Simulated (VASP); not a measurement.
The system is Ti2Ga3.

```
Ti Ga
1.0
     6.28400    0.00000    0.00000
     0.00000    6.28400    0.00000
     0.00000    0.00000    4.01000
Ti Ga
4 6
Cartesian
  1.9418 0.7855 2.0050
  5.4985 1.9418 2.0050
  4.3422 5.4985 2.0050
  0.7855 4.3422 2.0050
  0.0000 0.0000 0.0000
  3.1420 3.1420 2.0050
  1.1688 2.4570 0.0000
  3.8270 1.1688 0.0000
  5.1152 3.8270 0.0000
  2.4570 5.1152 0.0000
```

| Quantity | Value |
| --- | --- |
| Program | VASP 6.6.1 |
| Task | relaxation of cell and atoms |
| Functional | PBE |
| Potentials or basis | VASP PAW PBE potentials, release 64 (Ti_sv, Ga_d) |
| Cutoff | 520 eV |
| k mesh | 6 × 6 × 8 |
| Occupations | gaussian, width 0.1 eV |
| Spin | no spin polarisation |

At the start: pressure 0.5 GPa; volume 15.83 Å³/atom.

How do energy, volume and symmetry change on relaxing?

Over 15 steps the energy falls by 3.4 meV/atom and the volume is 15.90 Å³/atom (+0.4 %); space group P4/m (No. 83, to 0.05 Å).

The path:
```csv
step,energy change (eV),largest force (eV/Å),pressure (GPa),volume (Å³)
1,0.0000,0.2631,0.50,158.35
2,-0.0167,0.1549,-0.38,159.50
3,-0.0207,0.1197,-1.15,160.62
4,-0.0299,0.0768,-0.59,159.73
5,-0.0317,0.0882,-0.13,159.05
6,-0.0317,0.0853,-0.18,159.10
7,-0.0330,0.0476,0.02,158.87
8,-0.0334,0.0191,0.16,158.68
9,-0.0336,0.0127,0.05,158.93
10,-0.0335,0.0190,-0.12,159.20
11,-0.0336,0.0135,-0.08,159.02
12,-0.0337,0.0130,0.01,158.98
13,-0.0337,0.0130,-0.08,159.00
14,-0.0337,0.0131,-0.02,158.99
15,-0.0337,0.0087,0.00,158.98
```

Final structure:
```
CELL_PARAMETERS angstrom
6.30244 0.00000 0.00000
0.00000 6.30244 0.00000
0.00000 0.00000 4.00239
ATOMIC_POSITIONS crystal
Ti 0.30355 0.12693 0.50000
Ti 0.87307 0.30355 0.50000
Ti 0.69645 0.87307 0.50000
Ti 0.12693 0.69645 0.50000
Ga 0.00000 0.00000 0.00000
Ga 0.50000 0.50000 0.50000
Ga 0.18255 0.39543 0.00000
Ga 0.60457 0.18255 0.00000
Ga 0.81745 0.60457 0.00000
Ga 0.39543 0.81745 0.00000
```

Time and hardware: the PBE cell relaxation behind this (10 atoms in its input) took 18 min of wall time on 4 MPI ranks of AMD EPYC 9R45 (Zen 5). The command was `mpirun -np 4 vasp_std > vasp.out`. The host was shared with other jobs.
